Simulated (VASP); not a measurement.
A run of VASP 6.6.1 is set up as follows.

The input INCAR:

```
SYSTEM = InTe
PREC = Accurate
ENCUT = 600
EDIFF = 1E-7
ISMEAR = -1
SIGMA = 0.05
LREAL = .FALSE.
LASPH = .TRUE.
NELM = 80
ALGO = Normal
ISIF = 3
LWAVE = .FALSE.
LCHARG = .FALSE.
GGA = B5
ALDAX = 1.0
AGGAX = 1.0
AGGAC = 1.0
ALDAC = 0.0
IVDW = 11
VDW_S6 = 1.0
VDW_S8 = 1.682
VDW_SR = 1.094
VDW_SR8 = 1.0
IBRION = 2
NSW = 40
EDIFFG = -0.02
```

File KPOINTS:

```
regular mesh
0
G
  8 8 8
  0 0 0
```

POSCAR

```
InTe
1.0
    0.0000000000      3.0800000000      3.0800000000
    3.0800000000      0.0000000000      3.0800000000
    3.0800000000      3.0800000000      0.0000000000
Te In
1 1
Direct
    0.5000000000      0.5000000000      0.5000000000
    0.0000000000      0.0000000000      0.0000000000
```

Potentials or basis: VASP PAW PBE potentials, release 64 (Te, In_d).

The run is started by

```sh
$ cat potpaw_PBE.64/Te/POTCAR potpaw_PBE.64/In_d/POTCAR > POTCAR
$ mpirun -np 1 vasp_std > vasp.out
```

Question: Predict the band gap on the k mesh.

Answer: None (metal or under the smearing width).

Question: Predict the dispersion energy per atom.

Answer: -0.473 eV.

Question: Predict the space group after relaxing (to 0.05 Å).

Answer: Fm-3m (No. 225).

Question: What does it give for the relaxed volume?

Answer: 32.71 Å³/atom.

Final structure:
```xyz
2
Lattice="0.0000 3.1982 3.1982 3.1982 0.0000 3.1982 3.1982 3.1982 0.0000" Properties=species:S:1:pos:R:3 pbc="T T T"
Te    3.1982    3.1982    3.1982
In    0.0000    0.0000    0.0000
```

Caveat: the PAW data sets were made with another functional, which shifts forces and pressure a little; the volume moved by +12 % from the deposited cell, more than functionals usually miss; pairwise dispersion overbinds metals, which lowers pressure and volume. Spin-orbit coupling is left out, which matters for the levels of Te.

Cost: the BLYP+D3 cell relaxation behind this (2 atoms in its input) took 93 s (wall time) on one MPI rank of Intel Xeon Platinum 8488C (Sapphire Rapids). The host was shared with other jobs.
